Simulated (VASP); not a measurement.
# Refit of a machine-learned force field: room for too few structures

Each of these inputs has this fault, where another one for the same material works.

| Material | Functional | What happens |
|---|---|---|
| KI, Cmcm (no. 63) | PBEsol | stops |
| PbS, Amm2 (no. 38) | PBEsol | stops |
| CsSnBr₃, Pm-3m (no. 221) | PBE | stops |
| MgH₂, Pnma (no. 62) | PBE | stops |
| Na, Im-3m (no. 229) | PBE | stops |
| Cs₂SnI₆, Fm-3m (no. 225) | LDA | stops |
| CO₂, Cmce (no. 64) | LDA | stops |
| GaP, F-43m (no. 216) | PBEsol | stops |

VASP's message in the first such case: «ML_MCONF is smaller than the number of structures in the ML_AB file (213), please increase ML_MCONF».

The input for KI that works:

INCAR.step1:
```
SYSTEM = KI
LCHARG = .False.
LWAVE = .False.
ML_LMLFF = .True.
ML_MODE = refit
ML_MRB1 = 12
ML_MRB2 = 8
ML_NHYP = 4
ML_SION1 = 0.5
ML_W1 = 0.1
```

INCAR.step2:
```
SYSTEM = KI
IBRION = 11
ISIF = 2
ISYM = 0
LCHARG = .False.
LWAVE = .False.
ML_IERR = 1
ML_LMLFF = .True.
ML_MODE = run
ML_OUTPUT_MODE = 1
NSW = 14
```

INCAR.step3:
```
SYSTEM = KI
IBRION = 0
ISIF = 2
ISYM = 0
LANGEVIN_GAMMA = 10 10
LCHARG = .False.
LWAVE = .False.
MDALGO = 3
ML_IERR = 50
ML_LMLFF = .True.
ML_MODE = run
ML_OUTBLOCK = 10
NBLOCK = 300
NSW = 300
POTIM = 2
RANDOM_SEED = 317038 0 0
TEBEG = 300
TEEND = 300
```

KPOINTS:
```
k-points
0
Gamma
  1 1 1
```

POSCAR.step1:
```
KI
1.0
    5.0253200000     -8.5104540000      0.0000000000
    5.0253200000      8.5104540000      0.0000000000
    0.0000000000      0.0000000000      8.6765890000
I K
8 8
Direct
    0.0798850000      0.4201150000      0.7500000000
    0.0798850000      0.9201150000      0.7500000000
    0.5798850000      0.4201150000      0.7500000000
    0.5798850000      0.9201150000      0.7500000000
    0.4201150000      0.0798850000      0.2500000000
    0.4201150000      0.5798850000      0.2500000000
    0.9201150000      0.0798850000      0.2500000000
    0.9201150000      0.5798850000      0.2500000000
    0.2500000000      0.2500000000      0.0000000000
    0.2500000000      0.7500000000      0.0000000000
    0.7500000000      0.2500000000      0.0000000000
    0.7500000000      0.7500000000      0.0000000000
    0.2500000000      0.2500000000      0.5000000000
    0.2500000000      0.7500000000      0.5000000000
    0.7500000000      0.2500000000      0.5000000000
    0.7500000000      0.7500000000      0.5000000000
```

POSCAR.step2:
```
KI
1.0
    5.003769000000     -8.473957000000      0.000000000000
    5.003769000000      8.473957000000      0.000000000000
    0.000000000000      0.000000000000      8.639380000000
I K
8 8
Direct
    0.052901420000      0.382261550000      0.768200400000
    0.031242050000      0.875253760000      0.737592830000
    0.577976980000      0.394875790000      0.709281560000
    0.579116200000      0.923803840000      0.752717410000
    0.417259600000      0.081559530000      0.245591880000
    0.409677860000      0.551368150000      0.219131920000
    0.901276640000      0.090763250000      0.242372830000
    0.929407090000      0.590761350000      0.255066410000
    0.217950050000      0.202669560000     -0.014146700000
    0.239638190000      0.731560430000     -0.019409570000
    0.728958910000      0.235340490000     -0.005988240000
    0.719957200000      0.708856840000     -0.009164780000
    0.241522710000      0.190667940000      0.505839790000
    0.253364560000      0.689334340000      0.513996110000
    0.738535310000      0.235469120000      0.452994530000
    0.730051930000      0.759756670000      0.483746520000
```

POSCAR.step3:
```
KI
1.0
   15.011307538511    -25.421872096971      0.000000000000
   15.011307538511     25.421872096971      0.000000000000
    0.000000000000      0.000000000000     17.278759808896
I K
144 144
Direct
    0.026630000000      0.140040000000      0.375000000000
    0.026630000000      0.140040000000      0.875000000000
    0.026630000000      0.473370000000      0.375000000000
    0.026630000000      0.473370000000      0.875000000000
    0.026630000000      0.806700000000      0.375000000000
    0.026630000000      0.806700000000      0.875000000000
    0.359960000000      0.140040000000      0.375000000000
    0.359960000000      0.140040000000      0.875000000000
    0.359960000000      0.473370000000      0.375000000000
    0.359960000000      0.473370000000      0.875000000000
    0.359960000000      0.806700000000      0.375000000000
    0.359960000000      0.806700000000      0.875000000000
    0.693300000000      0.140040000000      0.375000000000
    0.693300000000      0.140040000000      0.875000000000
    0.693300000000      0.473370000000      0.375000000000
    0.693300000000      0.473370000000      0.875000000000
    0.693300000000      0.806700000000      0.375000000000
    0.693300000000      0.806700000000      0.875000000000
    0.026630000000      0.306700000000      0.375000000000
    0.026630000000      0.306700000000      0.875000000000
    0.026630000000      0.640040000000      0.375000000000
    0.026630000000      0.640040000000      0.875000000000
    0.026630000000      0.973370000000      0.375000000000
    0.026630000000      0.973370000000      0.875000000000
    0.359960000000      0.306700000000      0.375000000000
    0.359960000000      0.306700000000      0.875000000000
    0.359960000000      0.640040000000      0.375000000000
    0.359960000000      0.640040000000      0.875000000000
    0.359960000000      0.973370000000      0.375000000000
    0.359960000000      0.973370000000      0.875000000000
    0.693300000000      0.306700000000      0.375000000000
    0.693300000000      0.306700000000      0.875000000000
    0.693300000000      0.640040000000      0.375000000000
    0.693300000000      0.640040000000      0.875000000000
    0.693300000000      0.973370000000      0.375000000000
    0.693300000000      0.973370000000      0.875000000000
    0.193300000000      0.140040000000      0.375000000000
    0.193300000000      0.140040000000      0.875000000000
    0.193300000000      0.473370000000      0.375000000000
    0.193300000000      0.473370000000      0.875000000000
    0.193300000000      0.806700000000      0.375000000000
    0.193300000000      0.806700000000      0.875000000000
    0.526630000000      0.140040000000      0.375000000000
    0.526630000000      0.140040000000      0.875000000000
    0.526630000000      0.473370000000      0.375000000000
    0.526630000000      0.473370000000      0.875000000000
    0.526630000000      0.806700000000      0.375000000000
    0.526630000000      0.806700000000      0.875000000000
    0.859960000000      0.140040000000      0.375000000000
    0.859960000000      0.140040000000      0.875000000000
    0.859960000000      0.473370000000      0.375000000000
    0.859960000000      0.473370000000      0.875000000000
    0.859960000000      0.806700000000      0.375000000000
    0.859960000000      0.806700000000      0.875000000000
    0.193300000000      0.306700000000      0.375000000000
    0.193300000000      0.306700000000      0.875000000000
    0.193300000000      0.640040000000      0.375000000000
    0.193300000000      0.640040000000      0.875000000000
    0.193300000000      0.973370000000      0.375000000000
    0.193300000000      0.973370000000      0.875000000000
    0.526630000000      0.306700000000      0.375000000000
[... 180 lines left out ...]
    0.416670000000      0.250000000000      0.750000000000
    0.416670000000      0.583330000000      0.250000000000
    0.416670000000      0.583330000000      0.750000000000
    0.416670000000      0.916670000000      0.250000000000
    0.416670000000      0.916670000000      0.750000000000
    0.750000000000      0.250000000000      0.250000000000
    0.750000000000      0.250000000000      0.750000000000
    0.750000000000      0.583330000000      0.250000000000
    0.750000000000      0.583330000000      0.750000000000
    0.750000000000      0.916670000000      0.250000000000
    0.750000000000      0.916670000000      0.750000000000
    0.250000000000      0.083330000000      0.250000000000
    0.250000000000      0.083330000000      0.750000000000
    0.250000000000      0.416670000000      0.250000000000
    0.250000000000      0.416670000000      0.750000000000
    0.250000000000      0.750000000000      0.250000000000
    0.250000000000      0.750000000000      0.750000000000
    0.583330000000      0.083330000000      0.250000000000
    0.583330000000      0.083330000000      0.750000000000
    0.583330000000      0.416670000000      0.250000000000
    0.583330000000      0.416670000000      0.750000000000
    0.583330000000      0.750000000000      0.250000000000
    0.583330000000      0.750000000000      0.750000000000
    0.916670000000      0.083330000000      0.250000000000
    0.916670000000      0.083330000000      0.750000000000
    0.916670000000      0.416670000000      0.250000000000
    0.916670000000      0.416670000000      0.750000000000
    0.916670000000      0.750000000000      0.250000000000
    0.916670000000      0.750000000000      0.750000000000
    0.250000000000      0.250000000000      0.250000000000
    0.250000000000      0.250000000000      0.750000000000
    0.250000000000      0.583330000000      0.250000000000
    0.250000000000      0.583330000000      0.750000000000
    0.250000000000      0.916670000000      0.250000000000
    0.250000000000      0.916670000000      0.750000000000
    0.583330000000      0.250000000000      0.250000000000
    0.583330000000      0.250000000000      0.750000000000
    0.583330000000      0.583330000000      0.250000000000
    0.583330000000      0.583330000000      0.750000000000
    0.583330000000      0.916670000000      0.250000000000
    0.583330000000      0.916670000000      0.750000000000
    0.916670000000      0.250000000000      0.250000000000
    0.916670000000      0.250000000000      0.750000000000
    0.916670000000      0.583330000000      0.250000000000
    0.916670000000      0.583330000000      0.750000000000
    0.916670000000      0.916670000000      0.250000000000
    0.916670000000      0.916670000000      0.750000000000
```

1 further input file isn't shown.

Commands (each step's output is kept before the next begins):
```
cat potpaw_PBE.64/I/POTCAR potpaw_PBE.64/K_pv/POTCAR > POTCAR
cp ../ML_AB.train ML_AB
cp INCAR.step1 INCAR
cp POSCAR.step1 POSCAR
mpirun -np 4 vasp_gam > vasp.out
cp ML_FFN ML_FF
# POSCAR.test: 13 further structures after the one in POSCAR, taken evenly from XDATCAR of a force-field run
cp INCAR.step2 INCAR
cp POSCAR.step2 POSCAR
mpirun -np 4 vasp_gam < POSCAR.test > vasp.out
cp INCAR.step3 INCAR
cp POSCAR.step3 POSCAR
mpirun -np 4 vasp_gam > vasp.out
```

Changes against the working input:
```
+ ML_MCONF = 5
```
